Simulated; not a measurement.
The following input was run with an electronic-structure code.

```yaml
crystal:
  lattice:
    - [0.0, 3.227810776, 3.227810776]
    - [3.227810776, 0.0, 3.227810776]
    - [3.227810776, 3.227810776, 0.0]
  atoms:
    - { symbol: Tl, position: [0.0, 0.0, 0.0] }
    - { symbol: Br, position: [0.5, 0.5, 0.5] }
basis:
  ecutwfc: 420
kpoints:
  mp_grid: { grid: [8, 8, 8] }
hamiltonian:
  xc: pbesol
scf:
  occupations: { method: gaussian, width: 0.02 }
output:
  forces: true
  stress: true
  eigenvalues: true
```

Run as
```bash
dft run input.yaml --threads 1 --pin off --max-ram 1331MiB --backend cpu --events-out ev --progress --plain --runs-dir out
```

Method: DFT PBEsol, scalar-relativistic, plane waves, PAW.

Part of what the program printed, abridged:

```
Pseudopotentials: kind: paw
Pseudopotential: Tl, paw, valence charge 13, recommended cutoff 420 eV (normal)
Pseudopotential: Br, paw, valence charge 7, recommended cutoff 420 eV (normal)
Functional definition: PBEsol
Crystal: 2 atoms, lattice volume = 67.260 Å³
Basis set: ecut = 420 eV, 1363 PW (Γ), exchange–correlation on 64×64×64 points (8 copies of the dense FFT grid, shifted against one another)
Bands: 14, of which v1, the nominal top of the filled ones, is band 10 counted from 1 (9 counted from 0)
Symmetry: 48 space group operations
Space group: Fm-3m (ITA 225), of the structure as read, at distance tolerance 4.1e-5 Å
k-points: 29 of 512
Initial density: superposition of atomic densities (neutral atoms: chi_scale 0, normalization atom), corrected by the library's trained network
Initial wavefunctions: pseudopotential atomic-orbital guess
Functional: x = pbesol(κ = 0.804, μ = 0.12345679), c = pbesol(β = 0.046)
SCF iter   1: F=—  HF=-14033.692829 eV  |F-HF|=—  |Δ(HF+E_count)|=         —  Δρ=2.45e-3  dr2=6.95e-3  ethr=1.77e-3  ⟨swp⟩=6.9  Hψ=2359  notcnv=0
SCF iter   2: F=—  HF=-14033.689090 eV  |F-HF|=—  |Δ(HF+E_count)|=   3.74e-3  Δρ=7.84e-4  dr2=3.18e-4  ethr=3.48e-5  ⟨swp⟩=2.1  Hψ=1050  notcnv=0
SCF iter   3: F=—  HF=-14033.689128 eV  |F-HF|=—  |Δ(HF+E_count)|=   3.78e-5  Δρ=2.87e-4  dr2=5.55e-5  ethr=1.59e-6  ⟨swp⟩=2.2  Hψ=704  notcnv=0
SCF iter   4: F=—  HF=-14033.689154 eV  |F-HF|=—  |Δ(HF+E_count)|=   2.60e-5  Δρ=9.48e-5  dr2=4.33e-6  ethr=2.78e-7  ⟨swp⟩=2.0  Hψ=527  notcnv=0
SCF iter   5: F=-14033.689158 eV  HF=-14033.689158 eV  |F-HF|=1.04e-7  |Δ(HF+E_count)|=   3.57e-6  Δρ=8.94e-6  dr2=5.96e-8  ethr=2.16e-8  ⟨swp⟩=2.4  Hψ=672  notcnv=0
SCF iter   6: F=-14033.689158 eV  HF=-14033.689158 eV  |F-HF|=4.21e-9  |Δ(HF+E_count)|=   1.30e-7  Δρ=3.32e-6  dr2=9.93e-9  ethr=2.98e-10  ⟨swp⟩=3.1  Hψ=1707  notcnv=0
SCF 1 converged in 6 iterations: F = -14033.689158 eV  dr2 = 9.93e-9
SCF converged after 6 iterations
Free energy (F): -14033.689158 eV
Harris-Foulkes:  -14033.689158 eV  (|F-HF|=4.21e-9)
Internal energy: -14033.689158 eV  (E = F + TS)
E sigma→0 (E₀):  -14033.689158 eV
Fermi energy:    5.723325 eV
--- Per-component energies (eV) ---
  E_band       = -55.541449
  E_kinetic    = 465.231625
  E_local      = -1306.220403  (includes V_loc(G=0)·N_el)
  E_nonlocal   = 390.535275
  E_hartree    = 461.437828
  E_xc         = -490.855744
  E_vxc        = -246.390211  (∫ρ·V_xc dr)
  E_paw        = -12218.031527  (= ΣΔE_a)
  E_vpaw       = -281.571255  (= ΣTr[D̂ρ^β])
  E_aug_tail   = 0.000032  (compensation charges beyond the density's cutoff)
  E_ewald      = -1335.916780
  E_core_change = 0.130535  (= ΣΔE_core)
  E_smearing   =  0.000000  (= −TS)
--- Forces (eV/Å), atoms counted from 1 ---
  atom   1  Tl     0.00000000     0.00000000     0.00000000
  atom   2  Br     0.00000000     0.00000000     0.00000000
--- Stress (GPa, compression-positive) ---
        1.133536       0.000000       0.000000
        0.000000       1.133536       0.000000
        0.000000       0.000000       1.133536
  P = ⅓ Tr σ = 1.1335 GPa (11.335 kbar)
--- Band table (eV; the first three rows and the last of 29) ---
  k-point 0: bands = ["-9.5748", "-5.3113", "-5.3113", "-5.3113", "-5.3079", "-5.3079", "0.4079", "2.7414", "2.7414", "2.7414", "11.1520", "11.1520", "11.1520", "12.6656"]
  k-point 1: bands = ["-9.5435", "-5.3163", "-5.3163", "-5.3115", "-5.3042", "-5.3042", "0.1225", "2.7710", "2.7710", "3.0906", "9.9321", "10.5605", "10.5605", "12.5161"]
  k-point 2: bands = ["-9.4660", "-5.3348", "-5.3348", "-5.3130", "-5.2885", "-5.2885", "-0.3931", "2.8470", "2.8470", "3.7975", "8.3387", "9.6302", "9.6302", "12.5187"]
  k-point 28: bands = ["-9.3561", "-5.3226", "-5.2974", "-5.2974", "-5.2503", "-5.1864", "0.0101", "1.5806", "1.5806", "3.8154", "8.5010", "9.8000", "9.8000", "13.7135"]
```

The calculation finished and met its thresholds.

It took 1.5 s on 1 thread of Intel(R) Xeon(R) Platinum 8375C CPU @ 2.90GHz (Ice Lake), on a shared host, peak memory 0.36 GiB.

Spin–orbit coupling is left out, which can shift energies with elements as heavy as these.